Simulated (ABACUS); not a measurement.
PbO (Litharge):

```xyz
4
Lattice="3.9900 0.0000 0.0000 0.0000 3.9900 0.0000 0.0000 0.0000 5.0100" Properties=species:S:1:pos:R:3 pbc="T T T"
Pb    1.9950    0.0000    3.8076
Pb    0.0000    1.9950    1.2024
O     1.9950    1.9950    0.0000
O     0.0000    0.0000    0.0000
```

Base run:

```yaml
Program: ABACUS 3.10.1
Functional: LDA
Potentials_or_basis: SG15 ONCV 1.2 PBE
Cutoff: 1143 eV
Density_cutoff: 4572 eV
Basis: plane waves
k_mesh: 7 × 7 × 6
Occupations: fermi-dirac, width 0.05 eV
Spin: no spin polarisation
```

Its results: band gap on the k mesh 1.27 eV, indirect (least direct gap 2.18 eV); pressure -3.1 GPa; largest force 0.470 eV/Å.

**Question.** The run is repeated on the same cell with these changes: functional from LDA to PBEsol. What comes out?

**Answer.** Band gap on the k mesh 1.31 eV, indirect (least direct gap 2.24 eV); pressure -0.6 GPa; largest force 0.266 eV/Å.

PBEsol binds less tightly than LDA, so the same cell stands under more pressure.

Caveats: the potentials were made for another functional, which shifts forces and pressure; spin-orbit coupling is left out, which as a rule narrows the gap of such compounds by several tenths of an eV; an odd mesh through Γ misses points on the zone boundary, where band edges often lie.

Wall time of the runs with 4 atoms in the input: LDA single point, 20 s; PBEsol single point, 22 s. They ran on 4 MPI ranks of Intel Xeon 6975P-C (Granite Rapids). This isn't a like-for-like benchmark. The hosts were shared with other jobs.
